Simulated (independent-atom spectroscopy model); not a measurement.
## Mn₅O₈: X-ray fluorescence

Material: Mn₅O₈, density 4.934 g/cm³ (from a cell in the Crystallography Open Database). Simulated primary fluorescence of a thick homogeneous sample (Sherman equation, xraylib cascade cross sections); no secondary enhancement or detector response. Only a fixed set of main lines is modelled (Kα, Kβ; from Sc Lℓ, Lη, Lα, Lβ1-4,6,15, Lγ1-3; from Gd Mα and Mβ, which are rough), and Siegbahn partners within 80 eV are merged at their weighted mean. Lines under 1 keV or 0.3 % are left out.

Input settings:

```yaml
task: "xrf"
elements: ["Mn", "O"]
counts: [5, 8]
density: 4.934   # g/cm^3
photon_energy: 22.163   # keV
incidence_angle: 90   # deg
take_off_angle: 30   # deg
```

Conditions: 22.163 keV photons, incidence 90°, take-off 30° from the surface.

| energy (keV) | assignment | relative intensity | depth (μm) |
| --- | --- | --- | --- |
| 5.895 | Mn Kα1,2 | 100.0 | 15 |
| 6.490 | Mn Kβ1,3 | 17.1 | 19 |

The depth is the 1/e sampling depth of each line in this geometry.

No peak is listed for O: its lines are not excited, lie outside the range or fall under the cut.
